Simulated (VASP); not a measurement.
Input of a VASP 6.6.1 run:

Contents of INCAR:

```
SYSTEM = AlP
PREC = Accurate ; ENCUT = 500
EDIFF = 1E-6 ; ISMEAR = -1
SIGMA = 0.05 ; LREAL = .False.
LASPH = .True. ; NELM = 120
ALGO = Normal ; ISIF = 2
LWAVE = .False. ; LCHARG = .False.
GGA = CA ; NBANDS = 11
GGA_COMPAT = .False.
```

The input KPOINTS:

```
regular mesh
0
Gamma
  12 12 12
  0 0 0
```

Contents of POSCAR:

```
AlP
1.0
    0.0000000000      2.7255000000      2.7255000000
    2.7255000000      0.0000000000      2.7255000000
    2.7255000000      2.7255000000      0.0000000000
P Al
1 1
Direct
    0.7500000000      0.7500000000      0.7500000000
    0.0000000000      0.0000000000      0.0000000000
```

Potentials or basis: VASP PAW LDA potentials, release 64 (P, Al).

Run with:

```sh
$ cat potpaw_LDA.64/P/POTCAR potpaw_LDA.64/Al/POTCAR > POTCAR
$ mpirun -np 1 vasp_std > vasp.out
```

(1) Estimate the pressure.

(2) What does it give for the band gap on the k mesh?

Results:

(1) -0.8 GPa.

(2) 1.43 eV, indirect (least direct gap 3.16 eV).

**Experimental background.**

From a printed reference work, data compilation, for a bulk crystal of AlP at 4.2 K: band gap 2.505 eV (indirect).

A measured gap of AlP is 2.505 eV (indirect; 4.2 K; a printed reference work, data compilation); the calculated 1.43 eV misses it by -1.07 eV. The value is that of LDA on a finite k mesh, which can miss the band edges, without temperature or zero-point motion. Semilocal functionals fall short of measured gaps as a rule.

Cost: the LDA single point behind this (2 atoms in its input) needed 12 s of wall time on one MPI rank of AMD EPYC 9R45 (Zen 5). The host was shared with other jobs, which can slow a run.
